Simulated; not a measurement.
**Moving the pressure in TiAu**

The cell as given:

```
Au Ti
1.0
     3.25400    0.00000    0.00000
     0.00000    3.25400    0.00000
     0.00000    0.00000    3.25400
Au Ti
1 1
Cartesian
  0.0000 0.0000 0.0000
  1.6270 1.6270 1.6270
```

Measurements of this composition are mostly on another form, of space group No. 51.

Kept alike: task relaxation of cell and atoms; functional PBEsol; k mesh 8 × 8 × 8; occupations fermi-dirac, width 0.05 eV; no spin polarisation. Program: an electronic-structure code, all-electron LAPW, scalar-relativistic. The mesh is that of the run's cell of 2 atoms. No spin-orbit coupling.

| pressure, P (GPa) | volume (Å³/atom) |
| --- | --- |
| 0 | 16.653 |
| 5 | 16.172 |
| 10 | 15.763 |
| 20 | 15.078 |

The relaxations keep at least the cell's symmetry (Pm-3m). For a metal such a mesh leaves the last digits unconverged. Runs of this series that gave no sound value for these columns are left out. The runs follow the start's structure, whether or not it is the stable one at these pressures. P is the pressure aimed at, which the runs meet within some hundredths to tenths of a GPa.

The volume falls from 16.653 to 15.078 Å³/atom between 0 and 20 GPa. The volume falls ever more slowly, since the solid stiffens under load. At the pressures aimed at, which the runs meet within some tenths of a GPa, the step from 0 to 5 GPa gives a mean bulk modulus near 171 GPa, the last step 225 GPa.

Run times: 4 timed runs behind this (PBEsol cell relaxation; inputs of 2 atoms) took 35 to 42 s of wall time each, on one thread of AMD EPYC 7R43 (Zen 3). Launch command: `dft run input.yaml --threads 1 --pin off --max-ram 3072MiB --backend cpu --events-out ev --progress --plain --runs-dir out`. The hosts were shared, so the times are rough. The program was a development build.
